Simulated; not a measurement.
# Optical constants of ZrIr

All numbers below come from DFT LDA, scalar-relativistic, plane waves, PAW. Cutoff 420 eV, 14×14×14 k-points (Γ-centred), Fermi-Dirac smearing of 0.15 eV. No spin polarisation.

The cell, relaxed at this level:
```xyz
2
Lattice="3.2479 0.0000 0.0000 0.0000 3.2479 0.0000 0.0000 0.0000 3.2479" Properties=species:S:1:pos:R:3 pbc="T T T"
Zr    1.6240    1.6240    1.6240
Ir    0.0000    0.0000    0.0000
```

In a metal these results depend on the k mesh and the smearing. Spin–orbit coupling is left out, which matters for heavy elements.

Independent-particle response (no local fields, no excitons) on a 22×22×22 mesh, broadened by 0.1 eV; the Drude term is undamped and its weight carries the smearing above, which sets much of it in a semimetal. The run couldn't bound its error over part or most of this range, so small peaks and near ties are unsure. Light polarised along y. ε₁ lacks the small share of bands above those solved.

(1) Tabulate n, κ, the reflectivity and the absorption coefficient against photon energy.

(2) Where is the highest local maximum of ε₂ between 0.3 and 12 eV?

Results:

(1)
```csv
E (eV),n,κ,R,α (10⁵ cm⁻¹)
0.3,1.82,23.15,0.99,7.04
0.6,1.72,11.22,0.95,6.82
0.9,2.33,7.64,0.87,6.97
1.2,1.96,6.01,0.83,7.31
1.5,1.71,4.58,0.76,6.96
1.8,1.59,3.48,0.66,6.34
2.1,1.85,2.36,0.46,5.02
2.4,2.74,1.69,0.35,4.11
2.7,3.40,1.85,0.40,5.06
3.0,3.55,2.25,0.45,6.86
3.3,3.67,2.36,0.46,7.90
3.6,3.75,2.75,0.50,10.02
3.9,3.63,3.45,0.56,13.65
4.2,2.80,3.50,0.58,14.91
4.5,2.40,3.32,0.58,15.15
4.8,2.07,3.02,0.55,14.69
5.1,2.09,2.80,0.52,14.47
5.4,1.88,2.64,0.51,14.44
5.7,2.47,2.52,0.46,14.56
6.0,2.21,2.92,0.53,17.74
6.3,1.83,3.10,0.59,19.82
6.6,1.59,3.02,0.60,20.21
6.9,1.32,2.92,0.62,20.44
7.2,1.01,2.79,0.66,20.33
7.5,0.95,2.51,0.62,19.09
7.8,0.87,2.40,0.63,19.01
8.1,0.87,2.27,0.60,18.66
8.4,0.69,2.20,0.64,18.75
8.7,0.62,2.02,0.63,17.78
9.0,0.57,1.81,0.60,16.52
9.3,0.67,1.77,0.55,16.71
9.6,0.53,1.65,0.58,16.03
9.9,0.51,1.46,0.54,14.68
10.2,0.53,1.26,0.46,13.06
10.5,0.83,1.03,0.24,10.92
10.8,0.81,1.22,0.32,13.38
11.1,0.79,1.12,0.29,12.58
11.4,0.96,1.02,0.21,11.78
11.7,1.04,1.11,0.23,13.11
12.0,1.05,1.17,0.25,14.23
```

(2) At 3.9 eV, where ε₂ = 25.1.

Cost: 1 run of about 2.5 core-minutes, on Intel Xeon Platinum 8259CL (Skylake/Cascade Lake) (shared hosts).